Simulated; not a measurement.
Ba2NF (R-3m) from a database of computed structures, relaxed with r2SCAN: the symmetry is R-3m (No. 166, trigonal); a = 3.993 Å, c = 19.930 Å in the conventional setting, 22.93 Å³ an atom. Ba is surrounded by 3 N at 2.75 Å and 3 F at 2.94 Å; N is surrounded by 6 Ba at 2.75 Å; F is surrounded by 6 Ba at 2.94 Å. One-shot G0W0@r2SCAN in a plane-wave code on a 4×4×4 mesh (contour deformation, no spin-orbit coupling), from an r2SCAN gap of 1.200 eV over the mesh points (the G0W0 gap is direct on the mesh); the number N of bands summed and the screening cutoff rise together. (Simulation; spin polarisation is off.)

| N | cutoff (eV) | 1000/N | G0W0 gap (eV) |
| --- | --- | --- | --- |
| 165 | 80 | 6.061 | 1.705 |
| 361 | 140 | 2.770 | 1.850 |

Problem. Lay a straight line in 1000/N through these rows.

Solution. The slope is -0.0441 eV per unit of 1000/N and the intercept 1.972 eV.

Problem. Predict the gap at N = 649 (210 eV).

Solution. 1.972 + (-0.0441) × 1.541 = 1.904 eV; the run gives 1.940 eV, +0.036 eV from the line.

Problem. With that run's result added, what limit do the last two rows suggest?

Solution. Their slope is (1.940 − 1.850)/(1.541 − 2.770) = -0.0732, which meets 1/N = 0 at 2.05 eV, against 1.972 eV from the first line. The slope steepens, so 1/N isn't yet asymptotic and the true limit probably lies higher still; the k mesh isn't extrapolated.

The runs are scalar-relativistic, without spin-orbit coupling.

Timing: 3 timed runs behind this (inputs of 4 atoms) needed 91 s to 19 min of wall time each, on 2 threads of Arm Neoverse V2. Launch command: `dft run input.yaml --threads 2 --pin off --max-ram 3686MiB --backend cpu --events-out ev --progress --plain --runs-dir out`. The hosts were shared, so the times are rough. The program was a development build.
